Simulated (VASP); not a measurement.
# Ti2AlN (P6_3/mmc) in VASP: notebook

One crystal, Ti2AlN, is run at these levels: PBE+D3(BJ), PBEsol; tasks: relaxation of cell and atoms.

Everything below comes from runs of VASP 6.6.1. Logs are shortened: lines on timing, memory, paths and dates and some standing lists are left out, and cuts for length are marked.

**1. Starting point**

It takes space group P6_3/mmc (No. 194, hexagonal). Conventional cell: a = 2.958 Å, b = 2.958 Å, c = 13.475 Å, α = 90.00°, β = 90.00°, γ = 120.00°. Around Ti (site symmetry 3m) lie 3 N at 2.07 Å. Al (site symmetry -6m2) is surrounded by 6 Ti at 2.79 Å and 6 Al at 2.96 Å. N (site symmetry -3m) has 6 Ti at 2.07 Å as nearest neighbours.

The cell comes from a database or a generator and needn't be the stable form of this composition.

**2. Relaxation of cell and atoms, PBE+D3(BJ)**

Contents of INCAR:

```
PREC = Accurate
ENCUT = 600
EDIFF = 1E-7
ISMEAR = 1
SIGMA = 0.1
LREAL = F
LASPH = T
NELM = 80
ALGO = Normal
ISIF = 3
LWAVE = F
LCHARG = F
GGA = PE
IVDW = 12
IBRION = 2
NSW = 90
EDIFFG = -0.005
KPAR = 2
```

Contents of KPOINTS:

```
Automatic mesh
0
Gamma
  15 15 3
```

Contents of POSCAR:

```
Ti2AlN                                  
1.0
    2.9575370903      0.0000000000      0.0000000000
   -1.4787685451      2.5613022528     -0.0000000000
   -0.0000000000     -0.0000000000     13.4751910463
  Ti              Al              N             
     4     2     2
Direct
     0.3333333300000021    0.6666666699999979    0.0864027245586370
     0.6666666699999979    0.3333333300000021    0.5864027245586371
     0.6666666699999979    0.3333333300000021    0.9135972754413629
     0.3333333300000021    0.6666666699999979    0.4135972754413630
     0.3333333300000021    0.6666666699999979    0.7500000000000000
     0.6666666699999979    0.3333333300000021    0.2500000000000000
     0.0000000000000000    0.0000000000000000    0.0000000000000000
     0.0000000000000000    0.0000000000000000    0.5000000000000000
```

Potentials or basis: VASP PAW PBE potentials, release 64 (Ti_sv, Al, N).

Command:

```sh
$ cat potpaw_PBE.64/Ti_sv/POTCAR potpaw_PBE.64/Al/POTCAR potpaw_PBE.64/N/POTCAR > POTCAR
$ mpirun -np 2 vasp_std > vasp.out
```

OUTCAR:

```text
PREC = Accurate
   ENCUT = 600
   EDIFF = 1E-7
   ISMEAR = 1
   LREAL = F
   LASPH = T
   NELM = 80
   ISIF = 3
   GGA = PE
   IVDW = 12
   IBRION = 2
   NSW = 90
   EDIFFG = -0.005
 IVDW          = 12

 ion  position               nearest neighbor table
   1  0.333  0.667  0.086-   7 2.07   7 2.07   7 2.07   6 2.79   6 2.79   6 2.79   3 2.89   3 2.89
                             3 2.89
   2  0.667  0.333  0.586-   8 2.07   8 2.07   8 2.07   5 2.79   5 2.79   5 2.79   4 2.89   4 2.89
                             4 2.89
   3  0.667  0.333  0.914-   7 2.07   7 2.07   7 2.07   5 2.79   5 2.79   5 2.79   1 2.89   1 2.89
                             1 2.89
   4  0.333  0.667  0.414-   8 2.07   8 2.07   8 2.07   6 2.79   6 2.79   6 2.79   2 2.89   2 2.89
                             2 2.89
   5  0.333  0.667  0.750-   2 2.79   3 2.79   2 2.79   3 2.79   2 2.79   3 2.79
   6  0.667  0.333  0.250-   1 2.79   4 2.79   1 2.79   4 2.79   1 2.79   4 2.79
   7  0.000  0.000  0.000-   1 2.07   3 2.07   1 2.07   3 2.07   3 2.07   1 2.07
   8  0.000  0.000  0.500-   2 2.07   4 2.07   4 2.07   2 2.07   2 2.07   4 2.07

  LATTYP: Found a hexagonal cell.
 ALAT       =     2.9575370903
 C/A-ratio  =     4.5562204750

  Lattice vectors:

 A1 = (   2.9575370903,   0.0000000000,   0.0000000000)
 A2 = (  -1.4787685451,   2.5613022528,   0.0000000000)
 A3 = (   0.0000000000,   0.0000000000,  13.4751910463)

Analysis of symmetry for initial positions (statically):
=====================================================================
 Subroutine PRICEL returns:
 Original cell was already a primitive cell.

 Routine SETGRP: Setting up the symmetry group for a
 hexagonal supercell.

 Subroutine GETGRP returns: Found 24 space group operations
 (whereof 12 operations were pure point group operations)
 out of a pool of 24 trial point group operations.

The static configuration has the point symmetry D_3d.
 The point group associated with its full space group is D_6h.

Analysis of symmetry for dynamics (positions and initial velocities):
=====================================================================
 Subroutine PRICEL returns:
 Original cell was already a primitive cell.

 Routine SETGRP: Setting up the symmetry group for a
 hexagonal supercell.

 Subroutine GETGRP returns: Found 24 space group operations
 (whereof 12 operations were pure point group operations)
 out of a pool of 24 trial point group operations.

The dynamic configuration has the point symmetry D_3d.
 The point group associated with its full space group is D_6h.

 Subroutine INISYM returns: Found 24 space group operations
 (whereof 12 operations are pure point group operations),
 and found     1 'primitive' translations

----------------------------------------------------------------------------------------

                                     Primitive cell

  volume of cell :     102.0765

  direct lattice vectors                    reciprocal lattice vectors
     2.957537090  0.000000000  0.000000000     0.338119175  0.195213197  0.000000000
    -1.478768545  2.561302253  0.000000000     0.000000000  0.390426393  0.000000000
     0.000000000  0.000000000 13.475191046     0.000000000  0.000000000  0.074210451

  length of vectors
     2.957537090  2.957537090 13.475191046     0.390426393  0.390426393  0.074210451

  position of ions in fractional coordinates (direct lattice)
     0.333333330  0.666666670  0.086402725
     0.666666670  0.333333330  0.586402725
     0.666666670  0.333333330  0.913597275
     0.333333330  0.666666670  0.413597275
     0.333333330  0.666666670  0.750000000
     0.666666670  0.333333330  0.250000000
     0.000000000  0.000000000  0.000000000
     0.000000000  0.000000000  0.500000000

  ion indices of the primitive-cell ions
   primitive index   ion index
                 1           1
                 2           2
                 3           3
                 4           4
                 5           5
[... 100 lines left out ...]
   GGA     = PE    functional components
   LHFCALC =     F    Hartree Fock is set to
   AEXX    =    0.0000 exact exchange contribution
   IVDW    =    12    specifies the selected vdW correction
   LEPSILON=     F    determine dielectric tensor
   LRPA    =     F    only Hartree local field effects (RPA)
 conjugate gradient relaxation of ions
 non-spin polarized calculation
 Methfessel and Paxton  Order N= 1 SIGMA  =   0.10
  energy-cutoff  :      600.00
  volume of cell :      102.08
 maximum number of plane-waves:      3429
 NGX is ok and might be reduce to    24
   NGX = 11   NGY = 11   NGZ = 53

--------------------------------------- Ionic step        1  -------------------------------------------

 number of electron      64.0000012 magnetization

 Free energy of the ion-electron system (eV)
  ---------------------------------------------------
  ext. energy  EPLUGINS =         0.00000000
  ---------------------------------------------------
  free energy    TOTEN  =       -64.86541350 eV

  energy without entropy =      -64.86344344  energy(sigma->0) =      -64.86475681

------------------------ aborting loop because EDIFF is reached ----------------------------------------

 Edisp (eV)   -3.78684

 E8    (eV) :    -1.6880

  FORCE on cell =-STRESS in cart. coord.  units (eV):
  Direction    XX          YY          ZZ          XY          YZ          ZX
  --------------------------------------------------------------------------------------
  -------------------------------------------------------------------------------------
  Total       0.04948     0.04948    -0.07002     0.00000     0.00000     0.00000
  in kB       0.77657     0.77657    -1.09902     0.00000     0.00000     0.00000
  external pressure =        0.15 kB  Pullay stress =        0.00 kB

 VOLUME and BASIS-vectors are now :
 -----------------------------------------------------------------------------
  energy-cutoff  :      600.00
  volume of cell :      102.08
      direct lattice vectors                 reciprocal lattice vectors
     2.957537090  0.000000000  0.000000000     0.338119175  0.195213197  0.000000000
    -1.478768545  2.561302253  0.000000000     0.000000000  0.390426393  0.000000000
     0.000000000  0.000000000 13.475191046     0.000000000  0.000000000  0.074210451

 POSITION                                       TOTAL-FORCE (eV/Angst)
 -----------------------------------------------------------------------------------
     -0.00000      1.70753      1.16429        -0.000000     -0.000000     -0.008538
      1.47877      0.85377      7.90189         0.000000      0.000000     -0.008538
      1.47877      0.85377     12.31090         0.000000      0.000000      0.008538
     -0.00000      1.70753      5.57330        -0.000000     -0.000000      0.008538
     -0.00000      1.70753     10.10639        -0.000000      0.000000      0.000000
      1.47877      0.85377      3.36880        -0.000000      0.000000      0.000000
      0.00000      0.00000      0.00000        -0.000000      0.000000      0.000000
      0.00000      0.00000      6.73760        -0.000000      0.000000      0.000000
 -----------------------------------------------------------------------------------
    total drift:                               -0.000022      0.000013     -0.000000

  FREE ENERGIE OF THE ION-ELECTRON SYSTEM (eV)
  ---------------------------------------------------
  free  energy   TOTEN  =       -68.6522553747 eV

  energy  without entropy=      -68.6502853199  energy(sigma->0) =      -68.65159869

--------------------------------------- Ionic step        2  -------------------------------------------

 number of electron      64.0000013 magnetization

 Free energy of the ion-electron system (eV)
  ---------------------------------------------------
  ext. energy  EPLUGINS =         0.00000000
  ---------------------------------------------------
  free energy    TOTEN  =       -64.86616506 eV

  energy without entropy =      -64.86421056  energy(sigma->0) =      -64.86551356

 E-fermi :   9.3879     XC(G=0): -11.8065

 val. band max:        9.3871831984   @ k =   0.3333   0.2667   0.3333
 cond. band min:       9.3881227401   @ k =   0.0000   0.0000   0.0000
 fundamental gap:      0.0009395417
 Fermi energy:         9.3878602268

 k-point     1 :       0.0000    0.0000    0.0000
  band No.  band energies     occupation
      1     -47.5690      2.00000
      2     -47.5689      2.00000
      3     -47.4901      2.00000
      4     -47.4900      2.00000
      5     -24.1318      2.00000
      6     -24.1282      2.00000
[... 973 lines left out ...]
     37      11.1920     -0.00000
     38      11.5707      0.00000

 [... further k-points ...]

------------------------ aborting loop because EDIFF is reached ----------------------------------------

 Edisp (eV)   -3.78613

 E8    (eV) :    -1.6876

  FORCE on cell =-STRESS in cart. coord.  units (eV):
  Direction    XX          YY          ZZ          XY          YZ          ZX
  --------------------------------------------------------------------------------------
  -------------------------------------------------------------------------------------
  Total       0.01065     0.01065    -0.00351     0.00000    -0.00000     0.00000
  in kB       0.16717     0.16717    -0.05505     0.00000    -0.00000     0.00000
  external pressure =        0.09 kB  Pullay stress =        0.00 kB

 VOLUME and BASIS-vectors are now :
 -----------------------------------------------------------------------------
  energy-cutoff  :      600.00
  volume of cell :      102.09
      direct lattice vectors                 reciprocal lattice vectors
     2.958419490  0.000000000  0.000000000     0.338018325  0.195154971  0.000000000
    -1.479209745  2.562066433  0.000000000    -0.000000000  0.390309942 -0.000000000
    -0.000000000  0.000000000 13.469501231     0.000000000  0.000000000  0.074241799

 POSITION                                       TOTAL-FORCE (eV/Angst)
 -----------------------------------------------------------------------------------
     -0.00000      1.70804      1.16339         0.000000     -0.000000      0.001529
      1.47921      0.85402      7.89814        -0.000000      0.000000      0.001529
      1.47921      0.85402     12.30611         0.000000     -0.000000     -0.001529
     -0.00000      1.70804      5.57136        -0.000000      0.000000     -0.001529
     -0.00000      1.70804     10.10213         0.000000     -0.000000      0.000000
      1.47921      0.85402      3.36738         0.000000     -0.000000      0.000000
      2.95842      0.00000      0.00000         0.000000     -0.000000      0.000000
      2.95842      0.00000      6.73475         0.000000     -0.000000      0.000000
 -----------------------------------------------------------------------------------
    total drift:                               -0.000022      0.000013     -0.000000

  FREE ENERGIE OF THE ION-ELECTRON SYSTEM (eV)
  ---------------------------------------------------
  free  energy   TOTEN  =       -68.6522948814 eV

  energy  without entropy=      -68.6503403778  energy(sigma->0) =      -68.65164338

 reached required accuracy - stopping structural energy minimisation
```

Run time: 2.6 min. Hardware: 2 MPI ranks of AMD EPYC 9R45 (Zen 5), shared host; peak memory 0.36 GiB.

What came out:

- Free energy: -68.6523 eV
- Relaxed volume: 12.76 Å³/atom
- Relaxed cell: a = 2.958 Å, b = 2.958 Å, c = 13.470 Å, α = 90.00°, β = 90.00°, γ = 120.00°
- Space group after relaxing (to 0.05 Å): P6_3/mmc (No. 194)
- Energy gained by relaxing: 0.0 meV/atom
- Ionic steps: 2
- Pressure after relaxing: 0.0 GPa
- Band gap on the k mesh: none (metal or under the smearing width)
- Dispersion energy per atom: -0.473 eV

Final structure:
```
CELL_PARAMETERS angstrom
2.95842 0.00000 0.00000
-1.47921 2.56207 0.00000
0.00000 0.00000 13.46950
ATOMIC_POSITIONS crystal
Ti 0.33333 0.66667 0.08637
Ti 0.66667 0.33333 0.58637
Ti 0.66667 0.33333 0.91363
Ti 0.33333 0.66667 0.41363
Al 0.33333 0.66667 0.75000
Al 0.66667 0.33333 0.25000
N 0.00000 0.00000 0.00000
N 0.00000 0.00000 0.50000
```

Caveat: pairwise dispersion overbinds metals, which lowers pressure and volume.

**3. Relaxation of cell and atoms, PBEsol**

This run uses another cell than the first one, of 13.10 Å³/atom, 1.027 times its volume.

Contents of INCAR:

```
SYSTEM = Ti2AlN
PREC = Accurate ; ENCUT = 600
EDIFF = 1E-6 ; ISMEAR = 1
SIGMA = 0.1 ; LREAL = .False.
LASPH = .True. ; NELM = 80
ALGO = Normal ; ISIF = 3
LWAVE = .False. ; LCHARG = .False.
GGA = PS ; IBRION = 2
NSW = 90 ; EDIFFG = -0.01
KPAR = 2
```

Contents of KPOINTS:

```
regular mesh
0
Gamma
  15 15 3
  0 0 0
```

Contents of POSCAR:

```
Ti2AlN
1.0
    2.9800311064      0.0000000000      0.0000000000
   -1.4900155532      2.5807826422      0.0000000000
    0.0000000000      0.0000000000     13.6244032900
Ti Al N
4 2 2
Direct
    0.3333333300      0.6666666700      0.0858433200
    0.6666666700      0.3333333300      0.5858433200
    0.6666666700      0.3333333300      0.9141566800
    0.3333333300      0.6666666700      0.4141566800
    0.3333333300      0.6666666700      0.7500000000
    0.6666666700      0.3333333300      0.2500000000
    0.0000000000      0.0000000000      0.0000000000
    0.0000000000      0.0000000000      0.5000000000
```

Potentials or basis: VASP PAW PBE potentials, release 64 (Ti_sv, Al, N).

Command:

```sh
$ cat potpaw_PBE.64/Ti_sv/POTCAR potpaw_PBE.64/Al/POTCAR potpaw_PBE.64/N/POTCAR > POTCAR
$ mpirun -np 2 vasp_std > vasp.out
```

It took 11 min on 2 MPI ranks of Intel Xeon Platinum 8175M at 2.50GHz (Skylake/Cascade Lake), shared host; peak memory 0.39 GiB.

It converged, with:

| Quantity | Value |
| --- | --- |
| Free energy | -69.0175 eV |
| Relaxed volume | 12.87 Å³/atom |
| Relaxed cell | a = 2.965 Å, b = 2.965 Å, c = 13.524 Å, α = 90.00°, β = 90.00°, γ = 120.00° |
| Space group after relaxing (to 0.05 Å) | P6_3/mmc (No. 194) |
| Energy gained by relaxing | 3.5 meV/atom |
| Ionic steps | 5 |
| Pressure after relaxing | 0.1 GPa |
| Largest force after relaxing | 0.004 eV/Å |
| Band gap on the k mesh | none (metal or under the smearing width) |

Forces in eV/Å, atoms in the order of the input:
```
Ti   0.000  0.000 -0.004
Ti   0.000  0.000 -0.004
Ti   0.000  0.000  0.004
Ti   0.000  0.000  0.004
Al   0.000  0.000  0.000
Al   0.000  0.000  0.000
N    0.000  0.000  0.000
N    0.000  0.000  0.000
```

The path:
```csv
step,energy change (eV),largest force (eV/Å),pressure (GPa),volume (Å³)
1,0.0000,0.3854,-3.56,104.78
2,0.0234,0.4520,5.58,100.43
3,-0.0278,0.0499,0.10,102.90
4,-0.0278,0.0428,0.16,102.86
5,-0.0282,0.0044,0.11,102.99
```

Final structure:
```
Ti Al N
1.0
     2.96539    0.00000    0.00000
    -1.48270    2.56810    0.00000
     0.00000    0.00000   13.52376
Ti Al N
4 2 2
Direct
  0.33333 0.66667 0.08511
  0.66667 0.33333 0.58511
  0.66667 0.33333 0.91489
  0.33333 0.66667 0.41489
  0.33333 0.66667 0.75000
  0.66667 0.33333 0.25000
  0.00000 0.00000 0.00000
  0.00000 0.00000 0.50000
```

Levels at points of the mesh, in eV from the Fermi level:
| k point | band 28 | band 29 | band 30 | band 31 | band 32 | band 33 | band 34 | band 35 | band 36 | band 37 |
| --- | --- | --- | --- | --- | --- | --- | --- | --- | --- | --- |
| (0.00, 0.00, 0.00) | -2.10 | -0.53 | 0.01 | 0.44 | 0.44 | 0.46 | 0.46 | 1.47 | 1.47 | 1.51 |

Caveat: the PAW data sets were made with another functional, which shifts forces and pressure a little.

**4. Relaxation of cell and atoms, PBEsol**

This run uses another cell than the first one, of 12.87 Å³/atom, 1.009 times its volume.

Contents of INCAR:

```
SYSTEM = Ti2AlN
PREC = Accurate ; ENCUT = 600
EDIFF = 1E-7 ; ISMEAR = 1
SIGMA = 0.1 ; LREAL = .False.
LASPH = .True. ; NELM = 80
ALGO = Normal ; ISIF = 3
LWAVE = .False. ; LCHARG = .False.
GGA = PS ; IBRION = 2
NSW = 90 ; EDIFFG = -0.005
KPAR = 2
```

KPOINTS is that of step 3.

Contents of POSCAR:

```
Ti2AlN                                  
1.0
    2.9653906652      0.0000000000     -0.0000000000
   -1.4826953326      2.5681036482      0.0000000000
    0.0000000000      0.0000000000     13.5237625240
  Ti              Al              N             
     4     2     2
Direct
     0.3333333300000021    0.6666666699999979    0.0851108977048891
     0.6666666699999979    0.3333333300000021    0.5851108977048891
     0.6666666699999979    0.3333333300000021    0.9148891022951109
     0.3333333300000021    0.6666666699999979    0.4148891022951109
     0.3333333300000021    0.6666666699999979    0.7500000000000000
     0.6666666699999979    0.3333333300000021    0.2500000000000000
     0.0000000000000000    0.0000000000000000    1.0000000000000000
     0.0000000000000000    0.0000000000000000    0.5000000000000000
```

Command:

```sh
$ cat potpaw_PBE.64/Ti_sv/POTCAR potpaw_PBE.64/Al/POTCAR potpaw_PBE.64/N/POTCAR > POTCAR
$ mpirun -np 2 vasp_std > vasp.out
```

Wall time 8.6 min (2 MPI ranks of Intel Xeon Platinum 8175M at 2.50GHz (Skylake/Cascade Lake), shared host); peak memory 0.39 GiB.

It converged, with:

- Free energy: -69.0160 eV
- Relaxed volume: 12.88 Å³/atom
- Relaxed cell: a = 2.966 Å, b = 2.966 Å, c = 13.525 Å, α = 90.00°, β = 90.00°, γ = 120.00°
- Space group after relaxing (to 0.05 Å): P6_3/mmc (No. 194)
- Energy gained by relaxing: 0.0 meV/atom
- Ionic steps: 4
- Pressure after relaxing: 0.0 GPa
- Band gap on the k mesh: none (metal or under the smearing width)

Final structure:
```
Ti Al N
1.0
     2.96606    0.00000    0.00000
    -1.48303    2.56868    0.00000
     0.00000    0.00000   13.52532
Ti Al N
4 2 2
Direct
  0.33333 0.66667 0.08508
  0.66667 0.33333 0.58508
  0.66667 0.33333 0.91492
  0.33333 0.66667 0.41492
  0.33333 0.66667 0.75000
  0.66667 0.33333 0.25000
  0.00000 0.00000 0.00000
  0.00000 0.00000 0.50000
```

Levels at points of the mesh, in eV from the Fermi level:
| k point | band 29 | band 30 | band 31 | band 32 | band 33 | band 34 | band 35 | band 36 |
| --- | --- | --- | --- | --- | --- | --- | --- | --- |
| (0.00, 0.00, 0.00) | -0.52 | 0.01 | 0.44 | 0.44 | 0.46 | 0.46 | 1.47 | 1.47 |

Caveat: the PAW data sets were made with another functional, which shifts forces and pressure a little.
